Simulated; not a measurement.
## ScAg₄: enthalpy against pressure

ScAg₄, I4/m, a = 6.523 Å, c = 4.038 Å. The structure is a COD entry; whether it is the stable form wasn't checked. The program: PBEsol, PAW, 420 eV, Γ-centred 10×10×10 mesh on 5 atoms, Gaussian smearing 0.10 eV; no spin polarisation. Cell and atoms are relaxed at each pressure, and no other structure is tried, so the rows at high pressure may lie past a change of phase. y is the enthalpy over the state at zero pressure; there V0 = 17.180 Å³/atom. The pressures are the targets, met within 0.03 GPa.

| P (GPa) | y (eV/atom) |
| --- | --- |
| -3.0 | -0.3262 |
| 0.0 | 0.0000 |
| 3.0 | 0.3176 |
| 8.0 | ? |
| 15.0 | 1.5228 |
| 30.0 | 2.9237 |
| 60.0 | 5.5013 |

Q: Fit y = c1 P + c2 P² + c3 P³ to the other rows, say what c1 and c2 mean, and predict the missing value.

A: Least squares on the rows shown. y = 0.10675 P − 0.00037022 P² + 1.9867×10⁻⁶ P³. Since dH/dP = V, c1 is V0: 0.10675 eV/GPa × 160.2 = 17.101 Å³ against 17.180; c2 = −V0/(2B0) gives B0 = 144 GPa, where a Birch–Murnaghan fit to the volumes of the same runs (not shown) gives 113 GPa: a cubic over this range folds the higher terms into c2. At P = 8.0 the fit asked for gives 0.8313 eV/atom. The run gave 0.8311 eV/atom, so the fit is 0.0002 eV/atom too high, within the rms miss on the fitted rows (0.0015 eV/atom).

The mesh isn't the same in all rows (10×10×10, 12×12×12).

Cost: 7 of the runs behind this (inputs of 5 atoms) took 83 s to 4.3 min of wall time each (median 2.4 min), on one thread of Arm Neoverse V1. For example: PBEsol cell relaxation, 3.3 min. Launch command: `dft run input.yaml --threads 1 --pin off --max-ram 2560MiB --backend cpu --events-out ev --progress --plain --runs-dir out`. The hosts were shared with other jobs. The program was a development build.
